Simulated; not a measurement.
## Relaxation: CeMgPt

Launch command:

```bash
dft run input.yaml --threads 2 --pin off --max-ram 2560MiB --backend cpu --events-out ev --progress --plain --runs-dir out
```

input.yaml:

```yaml
crystal:
  lattice:
    - [7.642862, 0.0, 0.0]
    - [-3.821431, 6.618918, 0.0]
    - [0.0, 0.0, 4.188987]
  atoms:
    - { symbol: Pt, position: [0.0, 0.0, 0.0] }
    - { symbol: Ce, position: [0.41444, 0.0, 0.0] }
    - { symbol: Ce, position: [0.58556, 0.58556, 0.0] }
    - { symbol: Ce, position: [0.0, 0.41444, 0.0] }
    - { symbol: Mg, position: [0.7612, 0.0, 0.5] }
    - { symbol: Mg, position: [0.2388, 0.2388, 0.5] }
    - { symbol: Mg, position: [1.0, 0.7612, 0.5] }
    - { symbol: Pt, position: [0.6667, 0.3333, 0.5] }
    - { symbol: Pt, position: [0.3333, 0.6667, 0.5] }
kpoints:
  mp_grid: { grid: [4, 4, 6], shift: [0, 0, 0] }
magnetization:
  spin_polarized: false
scf:
  occupations: { method: fermi_dirac }
  lower_state_search: "off"
hamiltonian:
  pseudopotentials: { kind: paw }
  xc: pbe
basis:
  ecutwfc: 420
  fft_grid_basis: typed
relax:
  max_steps: 40
  cell: { p_target: 5.0 }
output:
  forces: true
  stress: true
  eigenvalues: true
  bader: true
  populations: true
  elf: true
  write_potential: true
  volumetric_format: npy
  dos:
    e_range: [-12, 8]
    de: 0.05
    projected: { site_lists: { Ce: [Ce], Mg: [Mg], Pt: [Pt] } }
  write_density: true
checkpoint:
  read: saved_state
```

Origin of the cell: a database entry, scaled a little.

The smearing width isn't typed, so it takes its default of 0.1 eV.

The saved state is a converged single point of the same cell.

Steps («new basis» is an SCF on plane waves selected anew at the same cell):

| step | ΔH (meV/atom) | max force component (eV/Å) | P (GPa) | volume (Å³) | SCF iterations | step was |
| --- | --- | --- | --- | --- | --- | --- |
| 1 | 0.0 | 0.044 | -3.43 | 211.91 | 8 | accepted |
| 2 | -58.4 | 0.018 | 9.20 | 183.47 | 8 | accepted |
| 3 | -68.2 | 0.016 | 4.32 | 192.01 | 7 | accepted |
| 4 | -68.5 | 0.007 | 4.96 | 190.76 | 6 | accepted |
| 5 | -68.5 | 0.004 | 4.98 | 190.71 | 6 | accepted |
| 6 | -68.2 | 0.004 | 4.99 | 190.71 | 6 | new basis |

The starting structure.

Space group P-62m (No. 189); the run's cell has a = 7.643 Å, b = 7.643 Å, c = 4.189 Å, α = 90.00°, β = 90.00°, γ = 120.00°. Shortest distances: Mg–Pt 2.78 Å, Ce–Pt 3.11 Å, Mg–Mg 3.16 Å, Ce–Mg 3.38 Å.

The relaxed structure.

Space group P-62m (No. 189); the run's cell has a = 7.375 Å, b = 7.375 Å, c = 4.048 Å, α = 90.00°, β = 90.00°, γ = 120.00°. Shortest distances: Mg–Pt 2.69 Å, Ce–Pt 3.00 Å, Mg–Mg 3.08 Å, Ce–Mg 3.24 Å.

```xyz
9
Lattice="7.3754 0.0000 0.0000 -3.6877 6.3873 0.0000 0.0000 0.0000 4.0482" Properties=species:S:1:pos:R:3 pbc="T T T"
Pt    0.0000    0.0000    0.0000
Ce    3.0695    0.0000    0.0000
Ce    2.1530    3.7290    0.0000
Ce   -1.5348    2.6583    0.0000
Mg    5.5967    0.0000    2.0241
Mg    0.8894    1.5405    2.0241
Mg    4.5771    4.8468    2.0241
Pt    3.6877    2.1291    2.0241
Pt    0.0000    4.2582    2.0241
```

```yaml
Enthalpy_lowered_by: 68.2 meV/atom
Volume_change: -10.01 %
Final_pressure: 4.99 GPa
Relaxation_steps_listed: 6
Gap_on_the_mesh: none (metal)
```

Caveats: f shells without a U or exact exchange are poorly placed; no spin polarisation, so a magnetic state may lie lower; no spin-orbit coupling, though heavy elements are present; the relaxation held the start's symmetry, so the end may be a saddle point.

Time: 3.5 min on 2 threads of Intel(R) Xeon(R) Platinum 8175M CPU @ 2.50GHz (Skylake/Cascade Lake), with other jobs on the host, peak memory 0.86 GiB, from a saved density.
